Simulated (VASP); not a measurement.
# TiS2 in VASP: a series of runs

The runs below take TiS2 through single point, with PBE.

Everything below comes from runs of VASP 6.6.1. Logs are shortened: lines on timing, memory, paths and dates and some standing lists are left out, and cuts for length are marked.

## (1) The structure

The cell holds a slab with vacuum, 3 atoms: a = 3.412 Å, b = 3.412 Å, c = 14.848 Å, α = 90.00°, β = 90.00°, γ = 120.00°.

## (2) Single point, PBE

Contents of INCAR:

```
SYSTEM = TiS2
PREC = Accurate
ENCUT = 280
EDIFF = 1E-7
ISMEAR = 0
SIGMA = 0.05
LREAL = .False.
LASPH = .True.
NELM = 120
ALGO = Normal
ISIF = 2
LWAVE = .False.
LCHARG = .False.
LDIPOL = .True.
IDIPOL = 3
DIPOL = 0.5 0.5 0.500
GGA = PE
NBANDS = 23
LVHAR = .True.
LVACPOTAV = .True.
```

Contents of KPOINTS:

```
Automatic mesh
0
Gamma
  3 3 1
  0 0 0
```

Contents of POSCAR:

```
TiS2
1.0
    3.4120000000      0.0000000000      0.0000000000
   -1.7060000000      2.9548786800      0.0000000000
    0.0000000000      0.0000000000     14.8475000000
S Ti
2 1
Direct
    0.6666666667      0.3333333333      0.4041084358
    0.3333333333      0.6666666667      0.5958915642
    0.0000000000      0.0000000000      0.5000000000
```

Potentials or basis: VASP PAW PBE potentials, release 64 (S, Ti_sv).

The run is started by

```bash
$ cat potpaw_PBE.64/S/POTCAR potpaw_PBE.64/Ti_sv/POTCAR > POTCAR
$ mpirun -np 1 vasp_std > vasp.out
```

OUTCAR:

```text
SYSTEM = TiS2
   PREC = Accurate
   ENCUT = 280
   EDIFF = 1E-7
   ISMEAR = 0
   LREAL = .False.
   LASPH = .True.
   NELM = 120
   ISIF = 2
   GGA = PE

 Found      3 irreducible k-points:

 Following reciprocal coordinates:
            Coordinates               Weight
  0.000000  0.000000  0.000000      1.000000
  0.333333 -0.000000  0.000000      6.000000
  0.333333  0.333333  0.000000      2.000000
   k-points           NKPTS =      3   k-points in BZ     NKDIM =      3   number of bands    NBANDS=     23
   number of dos      NEDOS =    301   number of ions     NIONS =      3
   total plane-waves  NPLWV =  33600
   dimension x,y,z NGX =    20 NGY =   20 NGZ =   84
   dimension x,y,z NGXF=    40 NGYF=   40 NGZF=  168
   ions per type =               2   1
   NGX,Y,Z   is equivalent  to a cutoff of   9.74,  9.74,  9.41 a.u.
   NGXF,Y,Z  is equivalent  to a cutoff of  19.49, 19.49, 18.81 a.u.
 SYSTEM =  TiS2
   PREC   = accura    normal or accurate (medium, high low for compatibility)
   ISTART =      0    job   : 0-new  1-cont  2-samecut
   ICHARG =      2    charge: 1-file 2-atom 10-const
   ISPIN  =      1    spin polarized calculation?
   LNONCOLLINEAR =      F non collinear calculations
   LSORBIT =      F    spin-orbit coupling
   LASPH  =      T    aspherical Exc in radial PAW
   ENCUT  =  280.0 eV  20.58 Ry    4.54 a.u.   4.66  4.66 20.26*2*pi/ulx,y,z
   NELM   =    120;   NELMIN=  2; NELMDL= -5     # of ELM steps
   EDIFF  = 0.1E-06   stopping-criterion for ELM
   LREAL  =      F    real-space projection
   EDIFFG = 0.1E-05   stopping-criterion for IOM
   NSW    =      0    number of steps for IOM
   IBRION =     -1    ionic relax: 0-MD 1-quasi-New 2-CG
   NFREE  =      0    steps in history (QN), initial steepest desc. (CG)
   ISIF   =      2    stress and relaxation
   ISYM   =      2    0-nonsym 1-usesym 2-fastsym
   POTIM  = 0.5000    time-step for ionic-motion
   TEBEG  =    0.0;   TEEND  =   0.0 temperature during run
   PSTRESS=    0.0 pullay stress
   NELECT =      24.0000    total number of electrons
   NUPDOWN=      -1.0000    fix difference up-down
   EMIN   =  10.00;   EMAX   =-10.00  energy-range for DOS
   EFERMI =   0.00;   METHOD = LEGACY
   ISMEAR =     0;   SIGMA  =   0.05  broadening in eV -4-tet -1-fermi 0-gaus
   EFERMI_NEDOS =   21; number of points for ismear=-14 and -15
   IALGO  =     38    algorithm
   IMIX   =      4    mixing-type and parameters
     AMIX     =   0.40;   BMIX     =  1.00
     AMIX_MAG =   1.60;   BMIX_MAG =  1.00
  volume/ion in A,a.u.               =      49.90       336.73
  Fermi-wavevector in a.u.,A,eV,Ry     =   0.889361  1.680648 10.761696  0.790962
  Thomas-Fermi vector in A             =   2.010911
   LORBIT       =      0    0 simple, 1 ext, 2 COOP (PROOUT), +10 PAW based schemes
   GGA     = PE    functional components
   LHFCALC =     F    Hartree Fock is set to
   AEXX    =    0.0000 exact exchange contribution
   IVDW    =     0    specifies the selected vdW correction
   LEPSILON=     F    determine dielectric tensor
   LRPA    =     F    only Hartree local field effects (RPA)
 non-spin polarized calculation
 Gauss-broadening in eV      SIGMA  =   0.05
  energy-cutoff  :      280.00
  volume of cell :      149.69
 maximum number of plane-waves:      1625
 NGX is ok and might be reduce to    18
   NGX =  9   NGY =  9   NGZ = 41

 number of electron      24.0000012 magnetization

 dipolmoment           0.000000      0.000000     -0.000000 electrons x Angstroem

 Free energy of the ion-electron system (eV)
  ---------------------------------------------------
  ext. energy  EPLUGINS =         0.00000000
  ---------------------------------------------------
  free energy    TOTEN  =       -19.61914138 eV

  energy without entropy =      -19.61113056  energy(sigma->0) =      -19.61513597

 E-fermi :  -1.3570     XC(G=0):  -4.5439

 val. band max:       -1.3954770414   @ k =   0.0000   0.0000   0.0000
 cond. band min:      -1.2973879497   @ k =   0.3333  -0.0000   0.0000
 fundamental gap:      0.0980890917
 Fermi energy:        -1.3569610247

 k-point     1 :       0.0000    0.0000    0.0000
  band No.  band energies     occupation
      1     -59.2467      2.00000
      2     -35.5386      2.00000
      3     -35.4199      2.00000
      4     -35.4199      2.00000
      5     -14.9252      2.00000
      6     -13.7309      2.00000
[... 15 lines left out ...]
     22       7.0946      0.00000
     23       7.7604      0.00000

 k-point     2 :       0.3333   -0.0000    0.0000
  band No.  band energies     occupation
      1     -59.2380      2.00000
      2     -35.5212      2.00000
      3     -35.5130      2.00000
      4     -35.4414      2.00000
      5     -13.8984      2.00000
      6     -13.4192      2.00000
[... 15 lines left out ...]
     22       7.2384      0.00000
     23       7.9225      0.00000

 k-point     3 :       0.3333    0.3333    0.0000
  band No.  band energies     occupation
      1     -59.2337      2.00000
      2     -35.5108      2.00000
      3     -35.5063      2.00000
      4     -35.5063      2.00000
      5     -13.2423      2.00000
      6     -13.2423      2.00000
[... 15 lines left out ...]
     22       8.7245      0.00000
     23       8.7245      0.00000

------------------------ aborting loop because EDIFF is reached ----------------------------------------

  FORCE on cell =-STRESS in cart. coord.  units (eV):
  Direction    XX          YY          ZZ          XY          YZ          ZX
  --------------------------------------------------------------------------------------
  -------------------------------------------------------------------------------------
  Total        0.8465255      0.8465255     -0.6326634      0.0000000     -0.0000000     -0.0000000
  in kB        9.0604264      9.0604264     -6.7714443      0.0000000     -0.0000000     -0.0000000
  external PRESSURE =       3.7831361 kB  Pullay stress =       0.0000000 kB

 VOLUME and BASIS-vectors are now :
 -----------------------------------------------------------------------------
  energy-cutoff  :      280.00
  volume of cell :      149.69
      direct lattice vectors                 reciprocal lattice vectors
     3.412000000  0.000000000  0.000000000     0.293083236  0.169211685  0.000000000
    -1.706000000  2.954878680  0.000000000     0.000000000  0.338423370  0.000000000
     0.000000000  0.000000000 14.847500000     0.000000000  0.000000000  0.067351406

 POSITION                                       TOTAL-FORCE (eV/Angst)
 -----------------------------------------------------------------------------------
      1.70600      0.98496      6.00000         0.000000      0.000000      0.124852
     -0.00000      1.96992      8.84750        -0.000000     -0.000000     -0.124852
      0.00000      0.00000      7.42375        -0.000000      0.000000      0.000000
 -----------------------------------------------------------------------------------
    total drift:                                0.000000     -0.000000      0.000000

  FREE ENERGIE OF THE ION-ELECTRON SYSTEM (eV)
  ---------------------------------------------------
  free  energy   TOTEN  =       -19.6191413831 eV

  energy  without entropy=      -19.6111305614  energy(sigma->0) =      -19.61513597

 vacuum level on the upper side and lower side of the slab         4.297         4.297
```

Wall time 9.1 s (1 thread of AMD EPYC 9R14 (Zen 4), shared host); peak memory 0.14 GiB.

These settings aren't checked as converged: the numbers below hold their error.

What came out:

| Quantity | Value |
| --- | --- |
| Free energy | -19.6191 eV |
| Largest force | 0.125 eV/Å |
| Band gap on the k mesh | 0.10 eV, indirect (least direct gap 0.32 eV) |
| Ionisation potential of the upper face | 5.69 eV |

Caveat: the k mesh is coarse (spacing up to 0.71 Å⁻¹), so the values aren't converged; the cutoff is under 1.25 times the usual one of these potentials, so pressure, stress and relaxed cells hold a basis-set (Pulay) error.

## (3) Single point, PBE

Changes to INCAR since step 2:

```diff
@@ -2,3 +2,3 @@
 PREC = Accurate
-ENCUT = 280
+ENCUT = 460
 EDIFF = 1E-7
```

KPOINTS is that of step 2.

POSCAR is that of step 2.

Potentials or basis: VASP PAW PBE potentials, release 64 (S, Ti_sv).

The run is started by

```bash
$ cat potpaw_PBE.64/S/POTCAR potpaw_PBE.64/Ti_sv/POTCAR > POTCAR
$ mpirun -np 1 vasp_std > vasp.out
```

Wall time 13 s (1 thread of AMD EPYC 9R14 (Zen 4), shared host); peak memory 0.2 GiB.

The run converged, but some of its settings lie outside the range that counts as converged, so its numbers aren't taken as properties of the slab.

Results:

- Free energy: -19.6374 eV
- Largest force: 0.140 eV/Å
- Band gap on the k mesh: 0.10 eV, indirect (least direct gap 0.32 eV)
- Ionisation potential of the upper face: 5.69 eV

Caveat: the k mesh is coarse (spacing up to 0.71 Å⁻¹), so the values aren't converged.

## (4) Single point, PBE

Changes to INCAR since step 3:

```diff
@@ -2,3 +2,3 @@
 PREC = Accurate
-ENCUT = 460
+ENCUT = 650
 EDIFF = 1E-7
```

KPOINTS is that of step 3.

POSCAR is that of step 3.

Potentials or basis: VASP PAW PBE potentials, release 64 (S, Ti_sv).

The run is started by

```bash
$ cat potpaw_PBE.64/S/POTCAR potpaw_PBE.64/Ti_sv/POTCAR > POTCAR
$ mpirun -np 1 vasp_std > vasp.out
```

OUTCAR:

```text
SYSTEM = TiS2
   PREC = Accurate
   ENCUT = 650
   EDIFF = 1E-7
   ISMEAR = 0
   LREAL = .False.
   LASPH = .True.
   NELM = 120
   ISIF = 2
   GGA = PE

 Found      3 irreducible k-points:

 Following reciprocal coordinates:
            Coordinates               Weight
  0.000000  0.000000  0.000000      1.000000
  0.333333 -0.000000  0.000000      6.000000
  0.333333  0.333333  0.000000      2.000000
   k-points           NKPTS =      3   k-points in BZ     NKDIM =      3   number of bands    NBANDS=     23
   number of dos      NEDOS =    301   number of ions     NIONS =      3
[... 156 lines left out ...]
  --------------------------------------------------------------------------------------
  -------------------------------------------------------------------------------------
  Total        1.0324380      1.0324380     -0.4091835      0.0000000      0.0000000     -0.0000000
  in kB       11.0502609     11.0502610     -4.3795216      0.0000000      0.0000000     -0.0000000
  external PRESSURE =       5.9070001 kB  Pullay stress =       0.0000000 kB

 VOLUME and BASIS-vectors are now :
 -----------------------------------------------------------------------------
  energy-cutoff  :      650.00
  volume of cell :      149.69
      direct lattice vectors                 reciprocal lattice vectors
     3.412000000  0.000000000  0.000000000     0.293083236  0.169211685  0.000000000
    -1.706000000  2.954878680  0.000000000     0.000000000  0.338423370  0.000000000
     0.000000000  0.000000000 14.847500000     0.000000000  0.000000000  0.067351406

 POSITION                                       TOTAL-FORCE (eV/Angst)
 -----------------------------------------------------------------------------------
      1.70600      0.98496      6.00000         0.000000     -0.000000      0.143156
     -0.00000      1.96992      8.84750        -0.000000      0.000000     -0.143156
      0.00000      0.00000      7.42375         0.000000      0.000000      0.000000
 -----------------------------------------------------------------------------------
    total drift:                                0.000000     -0.000000     -0.000000

  FREE ENERGIE OF THE ION-ELECTRON SYSTEM (eV)
  ---------------------------------------------------
  free  energy   TOTEN  =       -19.6386195535 eV

  energy  without entropy=      -19.6302373899  energy(sigma->0) =      -19.63442847

 vacuum level on the upper side and lower side of the slab         4.294         4.294
```

Wall time 22 s (1 thread of AMD EPYC 9R14 (Zen 4), shared host); peak memory 0.25 GiB.

The run converged, but some of its settings lie outside the range that counts as converged, so its numbers aren't taken as properties of the slab.

What came out:

| Item | Value |
| --- | --- |
| Free energy | -19.6386 eV |
| Largest force | 0.143 eV/Å |
| Band gap on the k mesh | 0.10 eV, indirect (least direct gap 0.32 eV) |
| Ionisation potential of the upper face | 5.69 eV |

Caveat: the k mesh is coarse (spacing up to 0.71 Å⁻¹), so the values aren't converged.

## (5) For comparison

An earlier run on the cell as given: functional PBEsol; potentials or basis VASP PAW PBE potentials, release 64 (Ti_sv, S); cutoff 520 eV; k mesh 9 × 9 × 5; occupations fermi-dirac, width 0.05 eV; no spin polarisation.

- Pressure: -3.5 GPa
- Largest force: 0.260 eV/Å
- Band gap on the k mesh: none (metal or under the smearing width)
